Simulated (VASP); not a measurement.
# HfS2 in VASP: notebook

One slab, HfS2, is run at these levels: PBE; tasks: single point.

All numbers are computed with VASP 6.6.1; they aren't measurements. Logs are shortened: lines on timing, memory, paths and dates and some standing lists are left out, and cuts for length are marked.

**1. The structure**

The cell holds a slab with vacuum, 3 atoms: a = 3.640 Å, b = 3.640 Å, c = 14.859 Å, α = 90.00°, β = 90.00°, γ = 120.00°.

**2. Single point, PBE**

INCAR

```
SYSTEM = HfS2
PREC     = Accurate       ! precision mode
ENCUT    = 340            ! plane-wave cutoff, eV
EDIFF    = 1E-7           ! SCF threshold, eV
ISMEAR   = 0              ! smearing method
SIGMA    = 0.05           ! smearing width, eV
LREAL    = .False.        ! projectors in reciprocal space
LASPH    = .True.         ! aspherical terms in the spheres
NELM     = 120            ! most SCF steps
ALGO     = Normal         ! electronic algorithm
ISIF     = 2              ! what is computed and relaxed
LWAVE    = .False.        ! write WAVECAR
LCHARG   = .False.        ! write CHGCAR
LDIPOL   = .True.       
IDIPOL   = 3            
DIPOL    = 0.5 0.5 0.500
GGA      = PE             ! functional
NBANDS   = 22             ! bands
LVHAR    = .True.       
LVACPOTAV= .True.
```

KPOINTS

```
Automatic mesh
0
Gamma
  7 7 1
  0 0 0
```

POSCAR

```
HfS2
1.0
    3.6396641800      0.0000000000      0.0000000000
   -1.8198320900      3.1520416400      0.0000000000
    0.0000000000      0.0000000000     14.8588062136
S Hf
2 1
Direct
    0.6666666667      0.3333333333      0.4038009456
    0.3333333333      0.6666666667      0.5961990544
    0.0000000000      0.0000000000      0.5000000000
```

Potentials or basis: VASP PAW PBE potentials, release 64 (S, Hf_pv).

Run with:

```bash
cat potpaw_PBE.64/S/POTCAR potpaw_PBE.64/Hf_pv/POTCAR > POTCAR
mpirun -np 1 vasp_std > vasp.out
```

OUTCAR:

```text
SYSTEM = HfS2
   PREC = Accurate
   ENCUT = 340
   EDIFF = 1E-7
   ISMEAR = 0
   LREAL = .False.
   LASPH = .True.
   NELM = 120
   ISIF = 2
   GGA = PE

 Found      8 irreducible k-points:

 Following reciprocal coordinates:
            Coordinates               Weight
  0.000000  0.000000  0.000000      1.000000
  0.142857  0.000000  0.000000      6.000000
  0.285714  0.000000  0.000000      6.000000
  0.428571  0.000000  0.000000      6.000000
  0.142857  0.142857  0.000000      6.000000
  0.285714  0.142857  0.000000     12.000000
   k-points           NKPTS =      8   k-points in BZ     NKDIM =      8   number of bands    NBANDS=     22
   number of dos      NEDOS =    301   number of ions     NIONS =      3
   total plane-waves  NPLWV =  51840
   dimension x,y,z NGX =    24 NGY =   24 NGZ =   90
   dimension x,y,z NGXF=    48 NGYF=   48 NGZF=  180
   ions per type =               2   1
   NGX,Y,Z   is equivalent  to a cutoff of  10.96, 10.96, 10.07 a.u.
   NGXF,Y,Z  is equivalent  to a cutoff of  21.92, 21.92, 20.14 a.u.
 SYSTEM =  HfS2
   PREC   = accura    normal or accurate (medium, high low for compatibility)
   ISTART =      0    job   : 0-new  1-cont  2-samecut
   ICHARG =      2    charge: 1-file 2-atom 10-const
   ISPIN  =      1    spin polarized calculation?
   LNONCOLLINEAR =      F non collinear calculations
   LSORBIT =      F    spin-orbit coupling
   LASPH  =      T    aspherical Exc in radial PAW
   ENCUT  =  340.0 eV  24.99 Ry    5.00 a.u.   5.47  5.47 22.34*2*pi/ulx,y,z
   NELM   =    120;   NELMIN=  2; NELMDL= -5     # of ELM steps
   EDIFF  = 0.1E-06   stopping-criterion for ELM
   LREAL  =      F    real-space projection
   EDIFFG = 0.1E-05   stopping-criterion for IOM
   NSW    =      0    number of steps for IOM
   IBRION =     -1    ionic relax: 0-MD 1-quasi-New 2-CG
   NFREE  =      0    steps in history (QN), initial steepest desc. (CG)
   ISIF   =      2    stress and relaxation
   ISYM   =      2    0-nonsym 1-usesym 2-fastsym
   POTIM  = 0.5000    time-step for ionic-motion
   TEBEG  =    0.0;   TEEND  =   0.0 temperature during run
   PSTRESS=    0.0 pullay stress
   NELECT =      22.0000    total number of electrons
   NUPDOWN=      -1.0000    fix difference up-down
   EMIN   =  10.00;   EMAX   =-10.00  energy-range for DOS
   EFERMI =   0.00;   METHOD = LEGACY
   ISMEAR =     0;   SIGMA  =   0.05  broadening in eV -4-tet -1-fermi 0-gaus
   EFERMI_NEDOS =   21; number of points for ismear=-14 and -15
   IALGO  =     38    algorithm
   IMIX   =      4    mixing-type and parameters
     AMIX     =   0.40;   BMIX     =  1.00
     AMIX_MAG =   1.60;   BMIX_MAG =  1.00
  volume/ion in A,a.u.               =      56.82       383.45
  Fermi-wavevector in a.u.,A,eV,Ry     =   0.827313  1.563395  9.312470  0.684447
  Thomas-Fermi vector in A             =   1.939496
   LORBIT       =      0    0 simple, 1 ext, 2 COOP (PROOUT), +10 PAW based schemes
   GGA     = PE    functional components
   LHFCALC =     F    Hartree Fock is set to
   AEXX    =    0.0000 exact exchange contribution
   IVDW    =     0    specifies the selected vdW correction
   LEPSILON=     F    determine dielectric tensor
   LRPA    =     F    only Hartree local field effects (RPA)
 non-spin polarized calculation
 Gauss-broadening in eV      SIGMA  =   0.05
  energy-cutoff  :      340.00
  volume of cell :      170.47
 maximum number of plane-waves:      2457
 NGX is ok and might be reduce to    24
   NGX = 11   NGY = 11   NGZ = 45

 dipolmoment           0.000000      0.000000      0.000000 electrons x Angstroem

 number of electron      22.0000000 magnetization

 dipolmoment           0.000000      0.000000     -0.000000 electrons x Angstroem

 Free energy of the ion-electron system (eV)
  ---------------------------------------------------
  ext. energy  EPLUGINS =         0.00000000
  ---------------------------------------------------
  free energy    TOTEN  =       -22.91240417 eV

  energy without entropy =      -22.91240417  energy(sigma->0) =      -22.91240417

 E-fermi :  -2.3476     XC(G=0):  -4.4090

 val. band max:       -2.6502482434   @ k =   0.0000   0.0000   0.0000
 cond. band min:      -1.2753811410   @ k =   0.4286   0.0000   0.0000
 fundamental gap:      1.3748671024
 Fermi energy:        -2.3475988218

 k-point     1 :       0.0000    0.0000    0.0000
  band No.  band energies     occupation
      1     -33.2797      2.00000
      2     -33.1637      2.00000
      3     -33.1637      2.00000
      4     -15.4641      2.00000
      5     -14.0288      2.00000
      6      -6.6678      2.00000
[... 14 lines left out ...]
     21       6.0841      0.00000
     22       6.9743      0.00000

 k-point     2 :       0.1429    0.0000    0.0000
  band No.  band energies     occupation
      1     -33.2728      2.00000
      2     -33.1997      2.00000
      3     -33.1718      2.00000
      4     -15.2349      2.00000
      5     -14.0489      2.00000
      6      -6.4248      2.00000
[... 14 lines left out ...]
     21       6.2182      0.00000
     22       6.6859      0.00000

 k-point     3 :       0.2857    0.0000    0.0000
  band No.  band energies     occupation
      1     -33.2801      2.00000
      2     -33.2566      2.00000
      3     -33.1899      2.00000
      4     -14.6888      2.00000
      5     -14.0731      2.00000
      6      -6.3530      2.00000
[... 14 lines left out ...]
     21       6.1852      0.00000
     22       7.4808      0.00000

 k-point     4 :       0.4286    0.0000    0.0000
  band No.  band energies     occupation
      1     -33.3426      2.00000
      2     -33.2443      2.00000
      3     -33.2044      2.00000
      4     -14.3535      2.00000
      5     -13.9080      2.00000
      6      -7.2137      2.00000
[... 14 lines left out ...]
     21       7.1173      0.00000
     22       7.5217      0.00000

 k-point     5 :       0.1429    0.1429    0.0000
  band No.  band energies     occupation
      1     -33.2617      2.00000
      2     -33.2523      2.00000
      3     -33.1900      2.00000
      4     -14.8382      2.00000
      5     -14.0783      2.00000
      6      -6.0758      2.00000
[... 14 lines left out ...]
     21       6.0929      0.00000
     22       6.7234      0.00000

 k-point     6 :       0.2857    0.1429    0.0000
  band No.  band energies     occupation
      1     -33.3132      2.00000
      2     -33.2476      2.00000
      3     -33.2166      2.00000
      4     -14.3339      2.00000
      5     -14.0562      2.00000
      6      -6.6378      2.00000
[... 14 lines left out ...]
     21       6.8588      0.00000
     22       7.4989      0.00000

 [... further k-points ...]

------------------------ aborting loop because EDIFF is reached ----------------------------------------

  FORCE on cell =-STRESS in cart. coord.  units (eV):
  Direction    XX          YY          ZZ          XY          YZ          ZX
  --------------------------------------------------------------------------------------
  -------------------------------------------------------------------------------------
  Total        0.4318767      0.4318767      0.5331507      0.0000000      0.0000000     -0.0000000
  in kB        4.0591323      4.0591323      5.0109886      0.0000000      0.0000000     -0.0000000
  external PRESSURE =       4.3764177 kB  Pullay stress =       0.0000000 kB

 VOLUME and BASIS-vectors are now :
 -----------------------------------------------------------------------------
  energy-cutoff  :      340.00
  volume of cell :      170.47
      direct lattice vectors                 reciprocal lattice vectors
     3.639664180  0.000000000  0.000000000     0.274750623  0.158627346  0.000000000
    -1.819832090  3.152041640  0.000000000     0.000000000  0.317254692  0.000000000
     0.000000000  0.000000000 14.858806214     0.000000000  0.000000000  0.067300158

 POSITION                                       TOTAL-FORCE (eV/Angst)
 -----------------------------------------------------------------------------------
      1.81983      1.05068      6.00000        -0.000000     -0.000000     -0.202758
     -0.00000      2.10136      8.85881         0.000000      0.000000      0.202758
      0.00000      0.00000      7.42940         0.000000      0.000000      0.000000
 -----------------------------------------------------------------------------------
    total drift:                               -0.000000      0.000000      0.000000

  FREE ENERGIE OF THE ION-ELECTRON SYSTEM (eV)
  ---------------------------------------------------
  free  energy   TOTEN  =       -22.9124041673 eV

  energy  without entropy=      -22.9124041673  energy(sigma->0) =      -22.91240417

 vacuum level on the upper side and lower side of the slab         3.748         3.748
```

OSZICAR:

```text
N       E                     dE             d eps       ncg     rms          rms(c)
DAV:   1     0.750144797290E+02    0.75014E+02   -0.82553E+03   416   0.562E+02
DAV:   2    -0.176287686358E+02   -0.92643E+02   -0.89875E+02   456   0.147E+02
DAV:   3    -0.246587649036E+02   -0.70300E+01   -0.69795E+01   458   0.374E+01
[... 14 lines left out ...]
DAV:  18    -0.229123991806E+02   -0.15211E-04   -0.48975E-07   450   0.238E-03    0.917E-03
DAV:  19    -0.229124029553E+02   -0.37748E-05   -0.65795E-08   324   0.876E-04    0.376E-03
DAV:  20    -0.229124040155E+02   -0.10601E-05   -0.25335E-08   352   0.625E-04    0.528E-04
DAV:  21    -0.229124041259E+02   -0.11047E-06   -0.20668E-09   376   0.216E-04    0.440E-04
DAV:  22    -0.229124041673E+02   -0.41343E-07   -0.94773E-10   344   0.135E-04
   1 F= -.22912404E+02 E0= -.22912404E+02  d E =-.141009E-18
```

stdout:

```text
POSCAR found type information on POSCAR S Hf
 POSCAR found :  2 types and       3 ions
 scaLAPACK will be used
 LDA part: xc-table for (Slater+PW92), standard interpolation
 POSCAR, INCAR and KPOINTS ok, starting setup
 FFT: planning ... GRIDC
 FFT: planning ... GRID_SOFT
 FFT: planning ... GRID
 WAVECAR not read
 entering main loop
 -----------------------------------------------------------------------------
|                                                                             |
|           W    W    AA    RRRRR   N    N  II  N    N   GGGG   !!!           |
|           W    W   A  A   R    R  NN   N  II  NN   N  G    G  !!!           |
|           W    W  A    A  R    R  N N  N  II  N N  N  G       !!!           |
|           W WW W  AAAAAA  RRRRR   N  N N  II  N  N N  G  GGG   !            |
|           WW  WW  A    A  R   R   N   NN  II  N   NN  G    G                |
|           W    W  A    A  R    R  N    N  II  N    N   GGGG   !!!           |
|                                                                             |
|     Did not find any points to average over, which means that no vacuum     |
|     field-free region was found. Please increase the size of  your cell     |
|     in the dimension of the dipole correction to obtain accurate            |
|     workfunction values.                                                    |
|                                                                             |
 -----------------------------------------------------------------------------
```

It took 18 s on 1 thread of Intel Xeon Platinum 8488C (Sapphire Rapids), shared host; peak memory 0.21 GiB.

The run converged, but some of its settings lie outside the range that counts as converged, so its numbers aren't taken as properties of the slab.

What came out:

- Free energy: -22.9124 eV
- Largest force: 0.203 eV/Å
- Band gap on the k mesh: 1.37 eV, indirect (least direct gap 2.09 eV)
- Ionisation potential of the upper face: 6.40 eV

Caveat: spin-orbit coupling is left out, which moves the levels of the heavy elements.

**3. Single point, PBE**

This run uses another cell than the first one, of 79.77 Å³/atom, 1.404 times its volume.

Edit INCAR of step 2 so:

```diff
@@ -2,3 +2,3 @@
 PREC     = Accurate       ! precision mode
-ENCUT    = 340            ! plane-wave cutoff, eV
+ENCUT    = 460            ! plane-wave cutoff, eV
 EDIFF    = 1E-7           ! SCF threshold, eV
```

KPOINTS

```
Automatic mesh
0
Gamma
  5 5 1
  0 0 0
```

POSCAR

```
HfS2
1.0
    3.6396641800      0.0000000000      0.0000000000
   -1.8198320900      3.1520416400      0.0000000000
    0.0000000000      0.0000000000     20.8588062136
S Hf
2 1
Direct
    0.6666666667      0.3333333333      0.4314724394
    0.3333333333      0.6666666667      0.5685275606
    0.0000000000      0.0000000000      0.5000000000
```

Potentials or basis: VASP PAW PBE potentials, release 64 (S, Hf_pv).

Run with:

```bash
cat potpaw_PBE.64/S/POTCAR potpaw_PBE.64/Hf_pv/POTCAR > POTCAR
mpirun -np 1 vasp_std > vasp.out
```

Run time: 35 s. Hardware: 1 thread of Intel Xeon Platinum 8488C (Sapphire Rapids), shared host; peak memory 0.32 GiB.

These settings aren't checked as converged: the numbers below hold their error.

Results:

```yaml
Free_energy: -22.8923 eV
Largest_force: 0.187 eV/Å
Band_gap_on_the_k_mesh: 1.39 eV, indirect (least direct gap 2.07 eV)
Ionisation_potential_of_the_upper_face: 6.39 eV
```

Caveat: spin-orbit coupling is left out, which moves the levels of the heavy elements.

**4. For comparison**

An earlier run on the cell as given: functional PBEsol; potentials or basis VASP PAW PBE potentials, release 64 (Hf_pv, S); cutoff 520 eV; k mesh 8 × 8 × 5; occupations fermi-dirac, width 0.05 eV; no spin polarisation.

* Pressure: -1.9 GPa
* Largest force: 0.067 eV/Å
* Band gap on the k mesh: 1.13 eV, indirect (least direct gap 1.85 eV)
